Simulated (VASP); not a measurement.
A run of VASP 6.6.1 is set up as follows.

File INCAR:

```
ALGO = Normal
EDIFF = 1E-6
ENCUT = 520
GGA = CA
ISIF = 2
ISMEAR = -1
LASPH = True
LCHARG = False
LREAL = False
LWAVE = False
NBANDS = 13
NELM = 100
PREC = Accurate
SIGMA = 0.05
```

File KPOINTS:

```
k-points
0
Gamma
  4 4 3
```

POSCAR

```
Te
1.0
    4.5648640000      0.0000000000      0.0000000000
    0.0000000000      4.5648640000      0.0000000000
    0.0000000000      0.0000000000      6.4654840000
Te
2
Direct
    0.0000000000      0.0000000000      0.5000000000
    0.5000000000      0.5000000000      0.0000000000
```

Potentials or basis: VASP PAW LDA potentials, release 64 (Te).

Launch:

```bash
$ cat potpaw_LDA.64/Te/POTCAR > POTCAR
$ mpirun -np 1 vasp_std > vasp.out
```

Question: Estimate the band gap on the k mesh.

Answer: None (metal or under the smearing width).

Question: Predict the pressure.

Answer: -5.7 GPa.

Stress tensor (GPa, compression positive):
```
-5.75  0.00  0.00
 0.00 -5.75  0.00
 0.00  0.00 -5.50
```

Spin-orbit coupling is left out, which matters for the levels of Te.

Timing: the LDA single point behind this (2 atoms in its input) took 11 s on one MPI rank of Intel Xeon Platinum 8488C (Sapphire Rapids). The host was shared, so the time is rough.
